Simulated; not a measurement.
**Migration of Li in Ti**

Computed with DFT PBE, scalar-relativistic, plane waves, PAW. Settings: 420 eV cutoff, 4×4×4 k-mesh, shifted by half a step, Gaussian smearing of 0.10 eV, no spin polarisation.

Host crystal, relaxed:

```
Ti
1.0
    -1.62775    1.62775    1.62775
     1.62775   -1.62775    1.62775
     1.62775    1.62775   -1.62775
Ti
1
Cartesian
  0.0000 0.0000 0.0000
```

In a supercell of 16 host sites, interstitial Li hops to an equivalent place, moving 0.65 Å between the relaxed ends. Climbing-image nudged elastic band at fixed cell with images 0 (start) to 6 (end), the path measured over all atoms, converged to 0.05 eV/Å; the order of the saddle wasn't checked, and the small cell leaves errors of about a tenth of an eV.

Supercell rows in host cell vectors: 0 2 2; 2 0 2; 2 2 0. Li was set at (0.250, 0.500, 0.750) of the host cell.

At the relaxed start Li has 1 Ti at 2.12 Å, 1 Ti at 2.15 Å, 1 Ti at 2.33 Å, 1 Ti at 2.40 Å.

(1) How high is the barrier, and where does the atom pass?

Answers

(1) 0.03 eV at image 3, where Li has 1 Ti at 2.09 Å, 2 Ti at 2.23 Å, 1 Ti at 2.43 Å.

Cost: 1 run of about 27 core-minutes, on Intel Xeon Platinum 8375C (Ice Lake) (shared hosts).